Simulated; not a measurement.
**NbRu: equation of state with HSE06**

The system is NbRu.

```
Ru Nb
1.0
     3.18400    0.00000    0.00000
     0.00000    3.18400    0.00000
     0.00000    0.00000    3.18400
Ru Nb
1 1
Direct
  0.50000 0.50000 0.50000
  0.00000 0.00000 0.00000
```

- Program: an electronic-structure code
- Task: equation of state
- Functional: HSE06
- Potentials or basis: built-in PAW
- Cutoff: 420 eV
- Density cutoff: 1680 eV
- k mesh: 6 × 6 × 6
- Occupations: fermi-dirac, width 0.05 eV
- Spin: no spin polarisation

| Quantity | Value |
| --- | --- |
| Equilibrium volume | 15.52 Å³/atom |
| Bulk modulus | 265 GPa |
| Pressure derivative of the bulk modulus | 4.4 |

Energy against volume, from the lowest point:
```
volume (Å³/atom)  energy (meV/atom)
          15.171               6.61
          15.494               0.00
          15.817               4.58
          16.139              19.16
          16.462              42.69
          16.785              74.19
          17.108             112.85
```

All runs of the series together: 2.5 min on 2 threads of AMD EPYC 7R13 Processor (Zen 3), with other jobs on the host.

Caveat: the PAW data sets were made with another functional, which shifts forces and pressure a little.
